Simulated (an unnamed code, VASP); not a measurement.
# Two plane-wave programs on SnS2

File INCAR:

```
PREC     = Accurate       # precision mode
ENCUT    = 520            # plane-wave cutoff, eV
EDIFF    = 1E-7           # SCF threshold, eV
ISMEAR   = -1             # smearing method
SIGMA    = 0.05           # smearing width, eV
LREAL    = F              # projectors in reciprocal space
LASPH    = T              # aspherical terms in the spheres
NELM     = 80             # most SCF steps
ALGO     = Normal         # electronic algorithm
ISIF     = 2              # what is computed and relaxed
LWAVE    = F              # write WAVECAR
LCHARG   = F              # write CHGCAR
GGA      = PS             # functional
NBANDS   = 35             # bands
KPAR     = 2
```

Contents of KPOINTS:

```
Automatic mesh
0
Gamma
  8 8 3
```

Contents of POSCAR:

```
SnS2
1.0
    3.6008085419      0.0000000000      0.0000000000
   -1.8004042709      3.1183916714      0.0000000000
    0.0000000000      0.0000000000     12.0870626643
Sn S
2 4
Direct
    0.6666666667      0.3333333333      0.1250100700
    0.3333333333      0.6666666667      0.6250100700
    0.0000000000      0.0000000000      0.5065878100
    0.0000000000      0.0000000000      0.0065878100
    0.3333333333      0.6666666667      0.2434041200
    0.6666666667      0.3333333333      0.7434041200
```

File input.yaml:

```yaml
crystal:
  lattice:
    - [3.6008085419, 0.0, 0.0]
    - [-1.8004042709, 3.1183916714, 0.0]
    - [0.0, 0.0, 12.0870626643]
  atoms:
    - { symbol: Sn, position: [0.6666666667, 0.3333333333, 0.12501007] }
    - { symbol: Sn, position: [0.3333333333, 0.6666666667, 0.62501007] }
    - { symbol: S, position: [0.0, 0.0, 0.50658781] }
    - { symbol: S, position: [0.0, 0.0, 0.00658781] }
    - { symbol: S, position: [0.3333333333, 0.6666666667, 0.24340412] }
    - { symbol: S, position: [0.6666666667, 0.3333333333, 0.74340412] }
hamiltonian:
  xc: pbesol
  pseudopotentials: { kind: paw }
kpoints:
  mp_grid: { grid: [8, 8, 3] }
scf:
  occupations: { method: fermi_dirac, width: 0.05 }
output:
  forces: true
  stress: true
  eigenvalues: true
```

Change from the starting cell: volume scaled by 0.94.

Alike in both runs: task single point; functional PBEsol; k mesh 8 × 8 × 3; occupations fermi-dirac, width 0.05 eV; no spin polarisation.

|  | VASP | unnamed code |
| --- | --- | --- |
| version | VASP 6.6.1 | unnamed code |
| potentials or method | VASP PAW PBE potentials, release 64 (Sn_d, S) | unnamed-code PAW |
| plane-wave cutoff (eV) | 520 | 420 |
| valence electrons in the cell | 52 | 52 |

VASP gave:

```
gap on the k mesh at the Fermi level (eV)       : 1.45
least direct gap on the mesh (eV)               : 1.66
pressure (GPa)                                  : 4.6
largest component of the traceless stress (GPa) : 0.24
rms of the force components (eV/Å)              : 0.336
```

Task: Estimate the unnamed code's values.

Result: gap on the k mesh at the Fermi level (eV): 1.44; least direct gap on the mesh (eV): 1.66; pressure (GPa): 4.7; largest component of the traceless stress (GPa): 0.21; rms of the force components (eV/Å): 0.336.

Atom by atom the forces differ by 0.000 eV/Å (rms over components).

Caveats: spin-orbit coupling is left out, which moves the levels of the heavy elements; this functional lacks dispersion, which binds the layers, so the pressure and a relaxed spacing across them are unreliable; the PAW data sets were made with another functional, which shifts forces and pressure a little (VASP); an odd mesh through Γ misses points on the zone boundary, where band edges often lie (VASP); odd divisions of the mesh miss points on the zone boundary, where band edges often lie, so the gap on the mesh can be too wide (unnamed code); the PAW data sets come from PBE, with cores solved anew for the run's functional, which leaves a small shift of forces and pressure (unnamed code).

How long it took:

|  | VASP | unnamed code |
| --- | --- | --- |
| wall time | not given | 5.9 s |
| run on | 2 cores (one MPI rank each) | 1 thread |
| processor | AMD EPYC 7R43 (Zen 3) | Intel Xeon at 2.3 GHz |
| launch command | `mpirun -np 2 vasp_std > vasp.out` | `dft run input.yaml --threads 1 --pin off --max-ram 3584MiB --backend cpu --events-out ev --progress --plain --runs-dir out` |

Each time is that of a single run on a shared host, so it is rough. A time includes anything else that the run computed. The unnamed code was a development build.
